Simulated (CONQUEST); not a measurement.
# SnS (Pnma) in CONQUEST: further runs, part 2 of 2

CONQUEST 1.3. The steps go on from the part before.

## Step 3: Single point, PBE (atoms moved at random, drawn with an rms of 0.05 Å)

Conquest_input reads:

```
IO.Title SnS
IO.Coordinates coords.dat
IO.FractionalAtomicCoords T
IO.Iprint 2
IO.Iprint_init 1
General.NumberOfSpecies 2
General.PseudopotentialType hamann
AtomMove.TypeOfRun static
AtomMove.FullStress T
Grid.GridCutoff 120
DM.SolutionMethod diagon
Diag.MPMesh T
Diag.GammaCentred T
Diag.MPMeshX 7
Diag.MPMeshY 6
Diag.MPMeshZ 3
Diag.kT 0.00183747
minE.SCTolerance 1e-6
SC.MaxIters 100
IO.AtomChargeOutput T
%block ChemicalSpeciesLabel
1 118.710 Sn
2 32.070 S
%endblock
```

coords.dat reads:

```
    7.5343380589     0.0000000000     0.0000000000
    0.0000000000     8.1900730241     0.0000000000
    0.0000000000     0.0000000000    21.1649325958
8
  0.7504380000   0.8735710000   0.8773280000 1 T T T
  0.2558100000   0.3785140000   0.6189860000 1 T T T
  0.7460680000   0.6268650000   0.3814340000 1 T T T
  0.2522730000   0.1150420000   0.1199160000 1 T T T
  0.7418980000   0.5267700000   0.1525180000 2 T T T
  0.2450280000   0.0160570000   0.3454980000 2 T T T
  0.7399520000   0.9675110000   0.6477310000 2 T T T
  0.2606230000   0.4807950000   0.8562270000 2 T T T
```

Potentials or basis: PseudoDojo NC PBE, SZ, grid cutoff 120 Ha.

Launch:

```bash
OMP_NUM_THREADS=1 Conquest
```

The program printed:

```text
Simulation cell dimensions:     7.5343 a0 x     8.1901 a0 x    21.1649 a0

      Atomic coordinates (a0)
         Atom         X         Y         Z  Species
            1    5.6541    7.1546   18.5686        1
            2    1.9274    3.1001   13.1008        1
            3    5.6211    5.1341    8.0730        1
            4    1.9007    0.9422    2.5380        1
            5    5.5897    4.3143    3.2280        2
            6    1.8461    0.1315    7.3124        2
            7    5.5750    7.9240   13.7092        2
            8    1.9636    3.9377   18.1220        2

         Monkhorst-Pack mesh:   7 x   6 x   3 gamma-centred
        This calculation includes non-local pseudopotentials,
         with a maximum core radius of      7.58370955

    Job title: SnS
    Job to be run: static calculation

[... 5 lines left out ...]
      Using Fermi-Dirac smearing

    Integration grid size:     40 x   48 x  108

    Integration grid spacing:  0.188 a0 x 0.171 a0 x 0.196 a0

    Number of species:  2
    --------------------------------------------------------
    |   #  mass (au)  Charge (e)  SF Rad (a0)  NSF  Label  |
    --------------------------------------------------------
    |   1    118.710      14.000        7.839    9  Sn     |
    |   2     32.070       6.000        6.467    4  S      |
    --------------------------------------------------------
          SCF tolerance:                 0.00000100
          SCF iterations:               100
[... 55 lines left out ...]
          DFT Total Energy                 :      -359.260251608518956 Ha
          Total number of electrons        :        80.000070599772187
    PulayMixSC: Pulay iteration     7 residual:              0.89108E-05
          Harris-Foulkes Energy            :      -359.260261521764505 Ha
          (TS=0 as O(N) or entropic contribution is negligible)
          DFT Total Energy                 :      -359.260261336311487 Ha
          Total number of electrons        :        80.000071338083259
    PulayMixSC: Pulay iteration     8 residual:              0.16594E-05
          Harris-Foulkes Energy            :      -359.260261479925816 Ha
          (TS=0 as O(N) or entropic contribution is negligible)
          DFT Total Energy                 :      -359.260261456445960 Ha
          Total number of electrons        :        80.000071753993637
    PulayMixSC: Pulay iteration     9 residual:              0.56818E-06
    PulayMixSC: Reached SCF tolerance of  0.56818E-06 after      9 iterations
      | Number of electrons      =        80.000072
      |* band energy as 2Tr[K.H] =       -52.167126721815166 Ha
      |  screened ion-ion energy =      -269.339398882549119 Ha
      |  Ha correction           =         0.650783695643886 Ha
      |  XC correction           =       -38.404530033034149 Ha
      |* Harris-Foulkes energy   =      -359.260261479925816 Ha
      |* DFT total energy        =      -359.260261456445960 Ha
      |  estimated accuracy      =        -0.000000023479856 Ha

    force: Forces on atoms (Ha/a0)
    force:  Atom   X              Y              Z
    force:     1   0.0052358645   0.0188080210   0.0300078652
    force:     2  -0.0060090688   0.0089069185  -0.0158240653
    force:     3   0.0003147452  -0.0161744777   0.0251608639
    force:     4  -0.0035368435  -0.0054368573  -0.0342446202
    force:     5   0.0041099001   0.0065651969  -0.0161233256
    force:     6  -0.0002773513   0.0161548374   0.0249055640
    force:     7   0.0068843768  -0.0080420631  -0.0159279308
    force:     8  -0.0067203331  -0.0208532737   0.0022569598

    force: Maximum force :        0.03424462(Ha/a0) on atom         4 in z direction
    force: Force Residual:        0.02694716 Ha/a0
    force: Total stress:        -11.07639574    -0.28062917    -0.05888618 GPa
                            -0.28062917    -9.14620178     0.31354838
                            -0.05888618     0.31354838   -13.02595077
    force: Average pressure:     11.08284943 GPa

    force: Finished force
    get_E_and_F: Change in energy during last step of electronic optimisation:  0.41839E-07

    BIBLIOGRAPHY: Please consider citing the following references in the conquest.bib file

    CONQUEST:         Bowler2002pt, Miyazaki2004, Nakata2020
    Basis:            Bowler2019
    DM:               Bowler:2006xr
    Pseudopotentials: Hamann2013, Bowler2019
    XC functional:    Perdew1996
```

What came out:

```
Free energy            : -9775.9697 eV
Pressure               : 11.1 GPa
Largest force          : 1.841 eV/Å
Band gap on the k mesh : 1.02 eV, indirect (least direct gap 1.26 eV)
Mulliken charges       : Sn +0.45, +0.47; S -0.46, -0.45 e
```

Forces on the atoms (eV/Å):
```
Sn   0.269  0.967  1.543
Sn  -0.309  0.458 -0.814
Sn   0.016 -0.832  1.294
Sn  -0.182 -0.280 -1.761
S    0.211  0.338 -0.829
S   -0.014  0.831  1.281
S    0.354 -0.414 -0.819
S   -0.346 -1.072  0.116
```

Caveat: the atomic basis is small; Mulliken charges move with the basis; spin-orbit coupling is left out, which moves the levels of the heavy elements; an odd mesh through Γ misses points on the zone boundary, where band edges often lie; the basis of atomic orbitals isn't converged, which shifts pressures, moduli and gaps.

## Step 4: Single point, PBE (atoms moved at random, drawn with an rms of 0.05 Å)

Conquest_input: that of step 3 with these lines changed.

```diff
@@ -10,10 +10,7 @@
 Grid.GridCutoff 120
-DM.SolutionMethod diagon
-Diag.MPMesh T
-Diag.GammaCentred T
-Diag.MPMeshX 7
-Diag.MPMeshY 6
-Diag.MPMeshZ 3
-Diag.kT 0.00183747
-minE.SCTolerance 1e-6
+DM.SolutionMethod ordern
+DM.L_range 12
+DM.LVariations 60
+minE.LTolerance 1e-6
+minE.SCTolerance 1e-5
 SC.MaxIters 100
```

coords.dat is that of step 3.

Potentials or basis: PseudoDojo NC PBE, SZ, linear scaling with L range 12 bohr, grid cutoff 120 Ha.

Launch:

```bash
OMP_NUM_THREADS=1 Conquest
```

These settings aren't checked as converged: the numbers below hold their error.

What came out:

- Free energy: -9773.6366 eV
- Pressure: 20.8 GPa
- Largest force: 1.287 eV/Å
- Mulliken charges: Sn +0.50, +0.51, +0.52; S -0.51, -0.50 e

Caveat: the atomic basis is small; Mulliken charges move with the basis; the density matrix is cut off at a finite range, which raises the energy and shifts forces and pressure; the basis of atomic orbitals isn't converged, which shifts pressures, moduli and gaps.

## Step 5: Single point, PBE (atoms moved at random, drawn with an rms of 0.05 Å)

Conquest_input: that of step 4 with these lines changed.

```diff
@@ -11,3 +11,3 @@
 DM.SolutionMethod ordern
-DM.L_range 12
+DM.L_range 14
 DM.LVariations 60
```

coords.dat is that of step 4.

Potentials or basis: PseudoDojo NC PBE, SZ, linear scaling with L range 14 bohr, grid cutoff 120 Ha.

Launch:

```bash
OMP_NUM_THREADS=1 Conquest
```

Results (log left out):

```
Free energy      : -9774.2167 eV
Pressure         : 18.5 GPa
Largest force    : 1.498 eV/Å
Mulliken charges : Sn +0.49, +0.50, +0.51; S -0.50, -0.49 e
```

Forces in eV/Å, atoms in the order of the input:
```
Sn   0.241  0.524  1.175
Sn  -0.269 -0.036 -0.454
Sn   0.026 -0.432  0.975
Sn  -0.148  0.205 -1.477
S    0.192 -0.131 -0.478
S   -0.015  0.451  0.992
S    0.309  0.057 -0.428
S   -0.339 -0.615 -0.304
```

Stress tensor (GPa, compression positive):
```
18.01  0.30  0.04
 0.30 17.32 -0.33
 0.04 -0.34 20.07
```

Caveat: the atomic basis is small; Mulliken charges move with the basis; the density matrix is cut off at a finite range, which raises the energy and shifts forces and pressure; the basis of atomic orbitals isn't converged, which shifts pressures, moduli and gaps.

## Step 6: Single point, PBE (atoms moved at random, drawn with an rms of 0.05 Å)

Conquest_input: that of step 5 with these lines changed.

```diff
@@ -11,3 +11,3 @@
 DM.SolutionMethod ordern
-DM.L_range 14
+DM.L_range 16
 DM.LVariations 60
```

coords.dat is that of step 5.

Potentials or basis: PseudoDojo NC PBE, SZ, linear scaling with L range 16 bohr, grid cutoff 120 Ha.

Launch:

```bash
OMP_NUM_THREADS=1 Conquest
```

The run converged. Its results:

* Free energy: -9774.6274 eV
* Pressure: 16.8 GPa
* Largest force: 1.738 eV/Å
* Mulliken charges: Sn +0.49, +0.48, +0.50; S -0.49, -0.50, -0.48 e

Forces on the atoms (eV/Å):
```
Sn   0.249  0.567  1.351
Sn  -0.243  0.028 -0.646
Sn  -0.005 -0.481  1.184
Sn  -0.156  0.151 -1.725
S    0.187 -0.164 -0.434
S   -0.011  0.408  0.993
S    0.314  0.095 -0.392
S   -0.337 -0.567 -0.333
```

Stress tensor (GPa, compression positive):
```
16.31  0.17  0.09
 0.18 16.61 -0.31
 0.10 -0.32 17.34
```

Caveat: the atomic basis is small; Mulliken charges move with the basis; the density matrix is cut off at a finite range, which raises the energy and shifts forces and pressure; the basis of atomic orbitals isn't converged, which shifts pressures, moduli and gaps.

## Step 7: For comparison

An earlier run on the cell as given: functional PBE; potentials or basis PseudoDojo NC PBE, DZP, grid cutoff 120 Ha; k mesh 7 × 6 × 3; occupations fermi-dirac, width 0.05 eV; no spin polarisation.

- Pressure: 3.3 GPa
- Largest force: 0.326 eV/Å
- Band gap on the k mesh: 0.98 eV, indirect (least direct gap 1.03 eV)
- Mulliken charges: Sn +0.57; S -0.57 e

## Step 8: Overview

```csv
potentials or basis,cell,k mesh,smearing,solver,SCF tolerance,gap on the mesh (eV),pressure (GPa),largest force (eV/Å)
"PseudoDojo NC PBE, DZP, grid cutoff 300 Ha","atoms moved at random, drawn with an rms of 0.05 Å",7 × 6 × 3,fermi-dirac 0.05 eV,diagonalisation,1e-06,0.94,3.7,0.81
"PseudoDojo NC PBE, SZ, grid cutoff 120 Ha","atoms moved at random, drawn with an rms of 0.05 Å",7 × 6 × 3,fermi-dirac 0.05 eV,diagonalisation,1e-06,1.02,11.1,1.84
"PseudoDojo NC PBE, SZ, linear scaling with L range 14 bohr, grid cutoff 120 Ha","atoms moved at random, drawn with an rms of 0.05 Å",-,none (density matrix without k points),linear scaling,1e-05,-,18.5,1.50
"PseudoDojo NC PBE, SZ, linear scaling with L range 16 bohr, grid cutoff 120 Ha","atoms moved at random, drawn with an rms of 0.05 Å",-,none (density matrix without k points),linear scaling,1e-05,-,16.8,1.74
"PseudoDojo NC PBE, DZP, grid cutoff 120 Ha",as given,7 × 6 × 3,fermi-dirac 0.05 eV,diagonalisation,1e-06,0.98,3.3,0.33
```

Alike in all rows: task single point; level PBE; no spin polarisation.

Caveats: the basis of atomic orbitals isn't converged, which shifts pressures, moduli and gaps; spin-orbit coupling is left out, which moves the levels of the heavy elements (some runs); an odd mesh through Γ misses points on the zone boundary, where band edges often lie (some runs); the atomic basis is small (some runs); the density matrix is cut off at a finite range, which raises the energy and shifts forces and pressure (some runs).

Total energies depend on the potentials used, so only differences within one code and one set of settings carry meaning.
